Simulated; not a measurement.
Space group Pm-3m (No. 221). a = 3.209 Å, b = 3.209 Å, c = 3.209 Å, α = 90.00°, β = 90.00°, γ = 90.00°
```csv
atom,site,symmetry,x,y,z
Sc,1b,m-3m,0.5000,0.5000,0.5000
Cu,1a,m-3m,0.0000,0.0000,0.0000
```

Equation of state of this ScCu structure (not necessarily the ground state), with shape and atoms relaxed at each volume where symmetry leaves them free. It has no gap at any of these volumes. Level of theory: DFT PBEsol, scalar-relativistic, plane waves, PAW.

Plane waves to 420 eV, a k mesh through Γ of 14×14×14 on the computed 2-atom cell and Gaussian smearing (0.10 eV); no spin polarisation.

```csv
V (Å³/atom),E − E(largest V) (meV/atom),P (GPa)
14.545,48.23,16.44
15.041,5.38,11.32
15.537,-22.78,6.94
16.033,-38.36,3.20
16.529,-43.19,0.00
17.024,-38.82,-2.74
17.520,-26.59,-5.08
18.181,0.00,-7.68
```

Task: Fit a third-order Birch–Murnaghan equation to E(V).

Result: V0 = 16.53 Å³/atom, B0 = 99 GPa, B0' = 4.2.

Cost: 8 of the runs behind this (inputs of 2 atoms) needed 3.2 to 13 s of wall time each (median 3.4 s), on 1 to 2 threads of Arm Neoverse V2 or Intel Xeon Platinum 8259CL (Skylake/Cascade Lake). The hosts were shared with other jobs. The program was a development build.
